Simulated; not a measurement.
Runs of the program on CdSe (Cadmoselite). The structure is hexagonal, space group P6_3mc (No. 186). Conventional cell: a = 4.300 Å, b = 4.300 Å, c = 7.020 Å, α = 90.00°, β = 90.00°, γ = 120.00°. Around Cd (site symmetry 3m) lie 4 Se at 2.61 to 2.70 Å. Around Se (site symmetry 3m) lie 4 Cd at 2.61 to 2.70 Å.

```tsv
task	level	potentials or basis	spin	fixed moment (μB)	cell	k mesh	cutoff (eV)	smearing	search for lower states	scf algorithm	scf mixing algorithm	scf mixing beta	basis error allowed	other keys	mesh quality	gap on the mesh (eV)	pressure (GPa)	moment (μB)	largest force (eV/Å)
elastic constants	r2SCAN+D3(BJ)	all-electron LAPW, point nuclei	collinear, antiferromagnetic start	-	as given	5 × 5 × 3	301	fermi-dirac 0.05 eV	off	-	-	-	0.001 eV/atom	-	not flagged	1.20	0.7	0.00	0.28
atomic charges	PBE-LYP	all-electron LAPW, scalar-relativistic	collinear, random start	-	as given	7 × 7 × 4	279	methfessel-paxton 0.1 eV	-	-	-	-	0.001 eV/atom	-	not flagged	0.63	6.0	0.00	(a)
single point	PBEsol-PBE	all-electron LAPW, inner shells corrected to Dirac's equation	collinear, ferromagnetic start	1.0	atoms moved at random	7 × 7 × 4	271	tetrahedron-uncorrected	off	density_mixing	msr1	0.7	0.002 eV/atom	scf.algorithm = density_mixing; scf.occupations.width = left out; …	not flagged	-	1.8	-	0.50
single point	r2SCAN+D3(BJ)	all-electron LAPW, Dirac moment of small components	collinear, program default start	-	atoms moved at random, drawn with an rms of 0.15 Å	7 × 7 × 4	350	methfessel-paxton 0.05 eV	off	-	-	-	0.001 eV/atom	-	not flagged	1.21	2.3	0.00	2.05
single point	PBE	all-electron LAPW, scalar-relativistic	off	-	as given	3 × 3 × 2	245	fermi-dirac 0.03 eV	-	-	-	-	0.003 eV/atom	-	coarse	0.68	3.4	-	(b)
```

Q: Estimate the missing entries.

A: (a) 0.31; (b) 0.34.

Caveats: some runs use coarse meshes; the dispersion damping was fitted for another functional or another form of the correction (some runs); the starting moments weren't kept (some runs); a metal's response needs a denser mesh (some runs); the total moment is fixed, so each spin has its own Fermi level (some runs).

A k mesh can miss the band edges, and the runs leave out spin-orbit coupling on Cd, Se.

The runs don't all hold the same shells in valence.

Run times: 5 timed runs behind this (inputs of 4 atoms) took 6.6 s to 8.1 min of wall time each (median 2.4 min), on 2 threads of Arm Neoverse V1 or Intel Xeon Platinum 8559C (Emerald Rapids). Of these: PBE single point, 6.6 s; PBEsol-PBE single point, 2.4 min; r2SCAN+D3(BJ) elastic-constant run, 7.8 min; r2SCAN+D3(BJ) single point, 8.1 min. Launch command: `dft run input.yaml --threads 2 --pin off --max-ram 6144MiB --backend cpu --events-out ev --progress --plain --runs-dir out`. This isn't a like-for-like benchmark. The hosts were shared, and the program was a development build.
